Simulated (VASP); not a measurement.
The system is BaHg.

```
CELL_PARAMETERS angstrom
4.17876 0.00000 0.00000
0.00000 4.17876 0.00000
0.00000 0.00000 4.17876
ATOMIC_POSITIONS crystal
Ba 0.00000 0.00000 0.00000
Hg 0.50000 0.50000 0.50000
```

The cell comes from a database or a generator and needn't be the stable form of this composition.

Base run:

```yaml
Program: VASP 6.6.1
Functional: revPBE
Potentials_or_basis: VASP PAW PBE potentials, release 64 (Ba_sv, Hg)
Cutoff: 520 eV
k_mesh: 5 × 5 × 5
Occupations: methfessel-paxton, width 0.1 eV
Spin: no spin polarisation
```

Its results: band gap on the k mesh none (metal or under the smearing width); pressure 1.8 GPa.

Task: After a change of settings the same cell gave: band gap on the k mesh none (metal or under the smearing width); pressure 0.8 GPa. Which change was it?
A. functional from revPBE to PBE; further incar settings from ALGO = Normal; EDIFF = 1e-06; NBANDS = 18 to ALGO = Fast; EDIFF = 1e-06; NBANDS = 18
B. functional from revPBE to PBEsol
C. functional from revPBE to LDA; potentials or basis from VASP PAW PBE potentials, release 64 (Ba_sv, Hg) to VASP PAW LDA potentials, release 64 (Ba_sv, Hg)

Result: A.

Caveats: the PAW data sets were made with another functional, which shifts forces and pressure a little (some runs).

Wall time of the runs with 2 atoms in the input: LDA single point, 5.1 s; revPBE single point, 6.2 s; PBEsol single point, 6.5 s; PBE single point, 7 s. They ran on one MPI rank of Intel Xeon Platinum 8488C (Sapphire Rapids). Launch command: `mpirun -np 1 vasp_std > vasp.out`. Each time covers all that its run computed. The hosts were shared, so the times are rough.
